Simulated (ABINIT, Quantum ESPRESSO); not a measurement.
This is a calculation of TiPd for ABINIT 10.8.3 (patched build). 

run.abi

```
pp_dirpath "./"
pseudos "Pd.upf, Ti.upf"

acell 3*1.0
rprim
     6.0093290763     0.0000000000     0.0000000000
     0.0000000000     6.0093290763     0.0000000000
     0.0000000000     0.0000000000     6.0093290763
ntypat 2
znucl 46 22
natom 2
typat 1 2
xcart
     0.0000000000     0.0000000000     0.0000000000
     1.5900000000     1.5900000000     1.5900000000 Angstrom

ecut 1142.878222 eV

kptopt 1
ngkpt 8 8 8
nshiftk 1
shiftk 0.0 0.0 0.0

ixc -116133

nband 19
occopt 3
tsmear 0.05 eV

nstep 100
tolvrs 1.0e-10

iomode 3
prtwf 0
prtden 0
prteig 0
prtebands 0
enunit 2
```

Potentials or basis: PseudoDojo NC SR PBEsol v0.4.1 standard.

Command:

```sh
$ abinit run.abi > log 2>&1
```

Q: Translate it to Quantum ESPRESSO 7.5. Potentials or basis there: GBRV 1.5 PBEsol, cutoff 612 eV.

A: As run (cutoffs and basis follow the program's own potentials, and thresholds, step limits or extra output files can differ):

File pw.in:

```
&CONTROL
  calculation = 'scf'
  prefix = 'pwscf'
  outdir = './tmp'
  pseudo_dir = './pseudo'
  tprnfor = .true.
  tstress = .true.
  disk_io = 'low'
/
&SYSTEM
  ibrav = 0
  nat = 2
  ntyp = 2
  ecutwfc = 45
  ecutrho = 360
  nbnd = 21
  occupations = 'smearing'
  smearing = 'fd'
  degauss = 0.00367493
/
&ELECTRONS
  conv_thr = 4d-10
  electron_maxstep = 120
  mixing_beta = 0.5
/
ATOMIC_SPECIES
Pd   106.4200 pd_pbesol_v1.4.uspp.F.UPF
Ti    47.8670 ti_pbesol_v1.4.uspp.F.UPF
CELL_PARAMETERS angstrom
   3.1800000000    0.0000000000    0.0000000000
   0.0000000000    3.1800000000    0.0000000000
   0.0000000000    0.0000000000    3.1800000000
ATOMIC_POSITIONS crystal
Pd     0.0000000000    0.0000000000    0.0000000000
Ti     0.5000000000    0.5000000000    0.5000000000
K_POINTS automatic
8 8 8 0 0 0
```

pp_density.in

```
&INPUTPP
  prefix = 'pwscf'
  outdir = './tmp'
  filplot = 'density.dat'
  plot_num = 0
/
&PLOT
  nfile = 1
  filepp(1) = 'density.dat'
  iflag = 3
  output_format = 6
  fileout = 'density.cube'
/
```

The input pp_potential.in:

```
&INPUTPP
  prefix = 'pwscf'
  outdir = './tmp'
  filplot = 'potential.dat'
  plot_num = 11
/
&PLOT
  nfile = 1
  filepp(1) = 'potential.dat'
  iflag = 3
  output_format = 6
  fileout = 'potential.cube'
/
```

Potentials or basis: GBRV 1.5 PBEsol.

The run is started by

```console
$ OMP_NUM_THREADS=1 mpirun -n 2 pw.x -nk 2 -in pw.in > pw.out
$ OMP_NUM_THREADS=1 mpirun -n 1 pp.x -in pp_density.in > pp_density.out
$ OMP_NUM_THREADS=1 mpirun -n 1 pp.x -in pp_potential.in > pp_potential.out
```

Both were run:

|  | ABINIT | Quantum ESPRESSO |
| --- | --- | --- |
| Pressure | -6.9 GPa | -7.0 GPa |

The potentials hold 30 and 28 valence electrons a cell.

Pressure is positive in compression.

Wall time with 2 atoms in the input: PBEsol single point in Quantum ESPRESSO, 15 s on 2 MPI ranks, on Arm Neoverse V2. The times give a sense of scale. The hosts were shared, so the times are rough.
